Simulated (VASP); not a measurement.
SrMn2P2:

```
Sr Mn P
1.0
     3.85173    0.00000    0.00000
    -1.92586    3.33569    0.00000
     0.00000    0.00000    7.12575
Sr Mn P
1 2 2
Cartesian
  0.0000 0.0000 0.0000
  0.0000 2.2238 4.3626
  1.9259 1.1119 2.7632
  0.0000 2.2238 2.0954
  1.9259 1.1119 5.0304
```

The cell is a database's computed one.

- Program: VASP 6.6.1
- Task: relaxation of cell and atoms
- Functional: LDA
- Potentials or basis: VASP PAW LDA potentials, release 64 (Sr_sv, Mn_pv, P)
- Cutoff: 600 eV
- k mesh: 6 × 6 × 3
- Occupations: fermi-dirac, width 0.05 eV
- Spin: collinear spin, ferromagnetic start
- Starting moments: [0.0, 4.0, 4.0, 0.0, 0.0] μB

At the start: pressure -9.0 GPa; volume 18.31 Å³/atom.

Problem. Where does the relaxation end?

Solution. Over 25 steps the energy falls by 54.2 meV/atom and the volume is 16.70 Å³/atom (-8.8 %); space group P-3m1 (No. 164, to 0.05 Å); moment 2.39 μB per cell.

Step by step:
```
step  energy change (eV)  largest force (eV/Å)  pressure (GPa)  volume (Å³)
   1              0.0000                0.7093           -8.98        91.55
   2             -0.1310                0.7731            8.52        78.62
   3             -0.2583                0.2658            0.02        83.57
   4             -0.2583                0.2514           -0.20        83.72
   5             -0.2681                0.1578           -0.06        83.36
   6             -0.2681                0.1593           -0.04        83.35
   7             -0.2698                0.0711            0.25        83.26
   8             -0.2701                0.0385            0.40        83.21
   9             -0.2705                0.0177           -0.17        83.68
  10             -0.2706                0.0230           -0.06        83.55
  11             -0.2706                0.0240           -0.10        83.54
  12             -0.2705                0.0310            0.16        83.38
  13             -0.2706                0.0252            0.04        83.51
  14             -0.2706                0.0241            0.06        83.53
  15             -0.2706                0.0235            0.05        83.54
  16             -0.2707                0.0180           -0.01        83.55
  17             -0.2707                0.0219           -0.11        83.58
  18             -0.2707                0.0176           -0.11        83.57
  19             -0.2707                0.0132           -0.11        83.52
  20             -0.2706                0.0047            0.22        83.36
  21             -0.2707                0.0126            0.11        83.47
  22             -0.2707                0.0136            0.07        83.49
  23             -0.2707                0.0142            0.01        83.51
  24             -0.2707                0.0122            0.00        83.51
  25             -0.2708                0.0068           -0.01        83.51
```

Final structure:
```
CELL_PARAMETERS angstrom
3.71871 0.00000 0.00000
-1.85936 3.22050 0.00000
0.00000 0.00000 6.97338
ATOMIC_POSITIONS crystal
Sr 0.00000 0.00000 0.00000
Mn 0.33333 0.66667 0.61344
Mn 0.66667 0.33333 0.38656
P 0.33333 0.66667 0.29980
P 0.66667 0.33333 0.70020
```

Caveat: the moment fell far below its start of 4 μB, so a state of higher moment may lie lower in energy; only a ferromagnetic start was run, and an antiferromagnetic order may lie lower in energy.

Cost: the LDA cell relaxation behind this (5 atoms in its input) took 14 min of wall time on one MPI rank of Intel Xeon 6975P-C (Granite Rapids). Command: `mpirun -np 1 vasp_std > vasp.out`. The host was shared, so the time is rough.
